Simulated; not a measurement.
# Zr$_{3}$Cu$_{4}$Si$_{2}$: reading a single point

```
CELL_PARAMETERS angstrom
3.22753 5.59025 0.00000
-3.22753 5.59025 0.00000
0.00000 0.00000 4.03188
ATOMIC_POSITIONS crystal
Cu 0.00000 0.00000 0.50000
Cu 0.24900 0.75100 0.00000
Cu 0.75100 0.00000 0.00000
Cu 0.00000 0.24900 0.00000
Si 0.33330 0.33340 0.00000
Si 0.66670 0.66660 0.00000
Zr 0.58000 0.42000 0.50000
Zr 0.42000 0.00000 0.50000
Zr 0.00000 0.58000 0.50000
```

Level: r2SCAN, no spin polarisation; 500 eV; 6×6×8 Γ-centred mesh; fermi-dirac occupations (width 0.1 eV); the program, fixed geometry.

Question: Metal or insulator?

Answer: It is a metal, with about 2.9 states/eV a cell as the mean within 0.25 eV of the Fermi level, mostly Zr d (65 %) and Cu d (12 %).

Question: Where is the largest force?

Answer: The largest is on Zr7 (and as large on other atoms): 0.44 eV/Å, components (0.44, 0.00, 0.00). It makes 0° with the line to a nearest neighbour, Cu1 at 2.71 Å, pointing towards it.

Question: Is it stable against the elements?

Answer: -0.55 eV an atom against the elements' usual phases (free molecules for gases, crystals otherwise, with no correction for O₂ or N₂), so it is bound against them; other compounds may still compete. Relaxing would lower it.

Question: What does the stress say?

Answer: The pressure is -6.3 GPa (compression positive), so with the atoms held at these fractions the cell would first shrink. The principal stresses -6.7, -6.7, -5.7 GPa differ, so its shape would change too.

Origin: a database entry at a rescaled volume.

The run behind this (9 atoms in its input) needed 2.5 min (wall time) on one thread (processor not recorded). The program was a development build.
